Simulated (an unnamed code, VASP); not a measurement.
**One calculation of Cr, two programs**

```xyz
1
Lattice="-1.5140 1.5140 1.4420 1.5140 -1.5140 1.4420 1.5140 1.5140 -1.4420" Properties=species:S:1:pos:R:3 pbc="T T T"
Cr    0.0000    0.0000    0.0000
```

Change from the starting cell: strain +0.050 along x and y, +0.000 along z, atoms carried along.

Alike in both runs: task single point; functional PBEsol; k mesh 24 × 24 × 24; occupations gaussian, width 0.15 eV; no spin polarisation.

```csv
,VASP,unnamed code
version,VASP 6.6.1,unnamed code
potentials or method,"VASP PAW PBE potentials, release 64 (Cr_pv)","scalar-relativistic, plane waves, PAW"
plane-wave cutoff (eV),520,420
valence electrons in the cell,12,14
```

```csv
,VASP,unnamed code,unnamed code less VASP
gap on the k mesh at the Fermi level (eV),none,none,-
pressure (GPa),-33.3,-33.1,+0.18
largest component of the traceless stress (GPa),8.24,8.32,+0.074
```

A gap of «none» marks a metal or a gap that the smearing closes. The two sets of potentials don't hold the same shells in valence.

Caveats: the cell as given lies far from equilibrium; so large a pressure means that the cell lies far from this level's equilibrium, or that cutoff or potentials fall short (VASP); the potentials were made for another functional, which shifts forces and pressure (VASP); the run has no spin polarisation. Spin polarisation is off, so any magnetic state and its effect on volume and gap are missing.

Run times:

- unnamed code: 8.7 s of wall time on 1 thread of an Arm Neoverse V1, started by `dft run input.yaml --threads 1 --pin off --max-ram 2560MiB --backend cpu --events-out ev --progress --plain --runs-dir out`.

Each time is that of a single run on a host shared with other jobs, which can slow it. A time includes anything else that the run computed. The unnamed code was a development build. These times show the scale of the cost.
